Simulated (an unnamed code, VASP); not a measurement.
## One calculation of AlAu, two programs

File POSCAR:

```
AlAu
1.0
    3.2239420000      0.0000000000      0.0000000000
    0.0000000000      3.2239420000      0.0000000000
    0.0000000000      0.0000000000      3.2239420000
Al Au
1 1
Direct
   -0.0900000000     -0.0900000000     -0.0900000000
    0.5900000000      0.5900000000      0.5900000000
```

Contents of INCAR.step1:

```
SYSTEM = AlAu
ALGO     = Normal         ! electronic algorithm
EDIFF    = 1E-4           ! SCF threshold, eV
ENCUT    = 520            ! plane-wave cutoff, eV
GGA      = PE             ! functional
ISMEAR   = -1             ! smearing method
LASPH    = .True.         ! aspherical terms in the spheres
LCHARG   = .False.        ! write CHGCAR
LREAL    = .False.        ! projectors in reciprocal space
LWAVE    = .True.         ! write WAVECAR
NBANDS   = 14             ! bands
NELM     = 80             ! most SCF steps
PREC     = Accurate       ! precision mode
SIGMA    = 0.05           ! smearing width, eV
```

The input INCAR.step2:

```
SYSTEM = AlAu
ALGO     = Normal         ! electronic algorithm
EDIFF    = 1E-8           ! SCF threshold, eV
ENCUT    = 520            ! plane-wave cutoff, eV
ISIF     = 2              ! what is computed and relaxed
ISMEAR   = -1             ! smearing method
ISTART   = 1            
LASPH    = .True.         ! aspherical terms in the spheres
LCHARG   = .False.        ! write CHGCAR
LEFG     = .True.       
LMIXTAU  = .True.       
LREAL    = .False.        ! projectors in reciprocal space
LWAVE    = .False.        ! write WAVECAR
METAGGA  = R2SCAN         ! meta-GGA
NBANDS   = 14             ! bands
NELM     = 80             ! most SCF steps
PREC     = Accurate       ! precision mode
SIGMA    = 0.05           ! smearing width, eV
```

Contents of KPOINTS:

```
k-points
0
Gamma
  9 9 9
  0 0 0
```

Input for the unnamed code:

```yaml
crystal:
  lattice:
    - [3.223942, 0.0, 0.0]
    - [0.0, 3.223942, 0.0]
    - [0.0, 0.0, 3.223942]
  atoms:
    - { symbol: Al, position: [-0.09, -0.09, -0.09] }
    - { symbol: Au, position: [0.59, 0.59, 0.59] }
kpoints:
  mp_grid: { grid: [9, 9, 9] }
scf:
  occupations: { method: fermi_dirac, width: 0.05 }
hamiltonian:
  xc: r2scan
  pseudopotentials: { kind: all_electron, datasets: crystal }
output:
  forces: true
  stress: true
  eigenvalues: true
  efg: { contact_densities: true }
```

Change from the starting cell: shortest bond scaled by 0.64, crystal datasets.

Alike in both runs: task electric field gradients; functional r2SCAN; k mesh 9 × 9 × 9; occupations fermi-dirac, width 0.05 eV; no spin polarisation.

```csv
,VASP,unnamed code
version,VASP 6.6.1,unnamed code
potentials or method,"VASP PAW PBE potentials, release 64 (Al, Au)","all-electron PAW with datasets made for the crystal, scalar-relativistic"
plane-wave cutoff (eV),520,see its input
```

VASP gave:

- pressure (GPa): 60.1
- largest component of the traceless stress (GPa): 57.09
- rms of the force components (eV/Å): 11.210
- Vzz of the field gradient on the site that differs most (V/Å²): 61.3

Problem. What did the unnamed code give for the same quantities?

Solution. Pressure (GPa): 62.1; largest component of the traceless stress (GPa): 58.72; rms of the force components (eV/Å): 11.563; Vzz of the field gradient on the site that differs most (V/Å²): 403.7.

Atom by atom the forces differ by 0.353 eV/Å (rms over components). One of these differences is far larger than is usual between the two programs; its cause wasn't traced. The unnamed code ran all-electron here, so the differences hold the error of VASP's frozen core and of both bases. The unnamed code warned: «gradients_without_spin_orbit».

Caveats: the cell as given lies far from equilibrium; so large a pressure means that the cell lies far from this level's equilibrium, or that cutoff or potentials fall short (VASP); the potentials were made for another functional, which shifts forces and pressure (VASP). The runs have no spin-orbit coupling, so splittings on Au are missing.

Time and hardware:

|  | unnamed code | VASP |
| --- | --- | --- |
| wall time | 173 s | not given |
| run on | 1 thread | 1 core |
| processor | Arm Neoverse V2 | Intel Xeon 6975P-C (Granite Rapids) |
| launch command | `dft run input.yaml --threads 1 --pin off --max-ram 2048MiB --backend cpu --events-out ev --progress --plain --runs-dir out` | `mpirun -np 1 vasp_std > vasp.out` |

Each time is that of a single run on a host shared with other jobs, which can slow it. A run may also have computed things that aren't shown. The unnamed code was a development build.
